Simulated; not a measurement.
# Structures of ZnSb: which is lowest?

Plane-wave DFT with scalar-relativistic PAW potentials, cutoff 420 eV, Γ-centred meshes chosen by cell and gap, Gaussian smearing with energies taken to zero width. Every cell was relaxed (cell and atoms) in a run of its own, within the symmetry of its start. Functional: PBE.

Relaxed structures (starts from databases or built by putting these elements on another compound's sites):
A. F-43m, 2 atoms in the computed cell, a = 6.121 Å; sites (symmetry × multiplicity) Zn -43m × 4, Sb -43m × 4; start: built
B. Immm, 2 atoms in the computed cell, a = 3.174 Å, b = 5.047 Å, c = 5.590 Å; sites (symmetry × multiplicity) Zn mmm × 2, Sb mmm × 2; start: built
C. Pbca, 16 atoms in the computed cell, a = 6.283 Å, b = 7.816 Å, c = 8.216 Å; sites (symmetry × multiplicity) Zn 1 × 8, Sb 1 × 8; start: database

Q: Rank them by energy. Could pressure change the order?

A:
| structure | group | E − E(lowest) (meV/atom) | V (Å³/atom) | gap on mesh (eV) |
| --- | --- | --- | --- | --- |
| C | Pbca | 0.0 | 25.22 | 0.17 |
| B | Immm | 130 | 22.39 | 0.00 |
| A | F-43m | 155 | 28.66 | 0.00 |

C is lowest, 130 meV/atom under B. B is denser by 2.83 Å³/atom, so pressure favours it: ΔE/ΔV, with ΔE in eV and 1 eV/Å³ = 160.2 GPa, gives about 7 GPa for equal enthalpy if both cells were rigid, a rough figure since the two compress differently. Other structures may lie lower than all of these, and vibrations aren't counted.

Spin-orbit coupling is left out, which matters for the bands of heavy elements.

Cost: 3 timed runs behind this (PBE cell relaxation; inputs of 2 to 16 atoms) needed 31 s to 25 min of wall time each, on one thread of various Arm Neoverse and Intel Xeon processors. Launch command: `dft run input.yaml --threads 1 --pin off --max-ram 2560MiB --backend cpu --events-out ev --progress --plain --runs-dir out`. The hosts were shared with other jobs. The program was a development build.
